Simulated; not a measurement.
Input and command of a plane-wave DFT calculation:

```yaml
crystal:
  lattice:
    - [3.2301733569, 0.0, 0.0]
    - [-1.6150866784, 2.7974121857, 0.0]
    - [0.0, 0.0, 5.193099]
  atoms:
    - { symbol: Li, position: [0.3333333333, 0.6666666667, 0.134648] }
    - { symbol: Li, position: [0.6666666667, 0.3333333333, 0.865352] }
    - { symbol: V, position: [0.0, 0.0, 0.5], spin: 3.5 }
    - { symbol: O, position: [0.3333333333, 0.6666666667, 0.740153] }
    - { symbol: O, position: [0.6666666667, 0.3333333333, 0.259847] }
basis:
  ecutwfc: 420
kpoints:
  mp_grid: { grid: [12, 12, 8] }
hamiltonian:
  xc: pbe
scf:
  occupations: { method: gaussian, width: 0.02 }
output:
  forces: true
  stress: true
  eigenvalues: true
  populations: true
  write_density: true
  write_potential: true
  elf: true
  volumetric_format: npy
magnetization:
  spin_polarized: true
```

```bash
dft run input.yaml --threads 1 --pin off --max-ram 2560MiB --backend cpu --events-out ev --progress --plain --runs-dir out
```

Processor: Arm Neoverse V2, 1 thread, on a host shared with other jobs.

Question: Estimate time, memory and problem size.

Answer: About 19 s on 1 thread of Arm Neoverse V2, on a shared host, peak memory 0.48 GiB. It solves 23 bands at 131 k points (the mesh reduced by the symmetry that the task leaves, which can be less than the crystal's) with about 941 plane waves, in 9 SCF iterations.
